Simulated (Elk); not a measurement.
## Deep levels in Tl

```
CELL_PARAMETERS angstrom
0.00000 2.46634 2.46634
2.46634 0.00000 2.46634
2.46634 2.46634 0.00000
ATOMIC_POSITIONS crystal
Tl 0.00000 0.00000 0.00000
```

Conventional cell: a = 4.933 Å, b = 4.933 Å, c = 4.933 Å, α = 90.00°, β = 90.00°, γ = 90.00°. Tl (atom 1) has 12 Tl at 3.49 Å as nearest neighbours.

Structure from Materials Project entry mp-151 (possibly hypothetical), not relaxed further.

All numbers below come from Elk 11.2.3 with local patches, DFT, PBE, all-electron APW+lo, Dirac cores, scalar-relativistic bands.

The runs use a Γ-centred 12×12×12 k mesh, Fermi–Dirac smearing of 0.0544 eV, R·Kmax = 8 on the mean sphere radius, lmax = 10, no spin polarisation; no run of a second program bears this one out, and levels, gaps and moments can depend on Elk's basis and start.

Levels are Kohn–Sham eigenvalues in eV below the Fermi level. Cores are solved by the Dirac equation on point nuclei, without Breit or QED terms; the bands are scalar-relativistic. These are initial-state values: measured binding energies are usually larger (except deep s levels of the heaviest atoms), while splittings and shifts carry over better.

Tl (sphere radius 2.80 bohr, 79.56 e inside): 1s 85488.1, 2s 15205.0, 2p1/2 14592.7, 2p3/2 12526.6, 3s 3626.1, 3p1/2 3350.5, 3p3/2 2891.2, 3d3/2 2437.7, 3d5/2 2339.7, 4s 806.37, 4p1/2 687.74, 4p3/2 576.05, 4d3/2 382.79, 4d5/2 361.95, 4f5/2 112.47, 4f7/2 107.87, 5s 126.61

**Question.** What are the spin–orbit splittings of the core shells of Tl?

**Answer.** 2p 2066.1 eV, 3p 459.3 eV, 3d 98.0 eV, 4p 111.7 eV, 4d 20.8 eV, 4f 4.6 eV.

Shifts from these values (positive: deeper below the Fermi level) under changes of the run:

| change | Tl 1s (eV) | Tl 5s (eV) |
| --- | --- | --- |
| functional LDA | ? | ? |
| volume scaled by 0.97 | +0.02 | +0.02 |

**Question.** Give the missing entry: row "functional LDA", column "Tl 1s (eV)".

**Answer.** -67.73.

**Question.** Fill in "Tl 5s (eV)" for the row "functional LDA".

**Answer.** +0.06.

Cost: 3 timed runs behind this needed 18 to 27 s of wall time each, on one thread (processor not recorded).
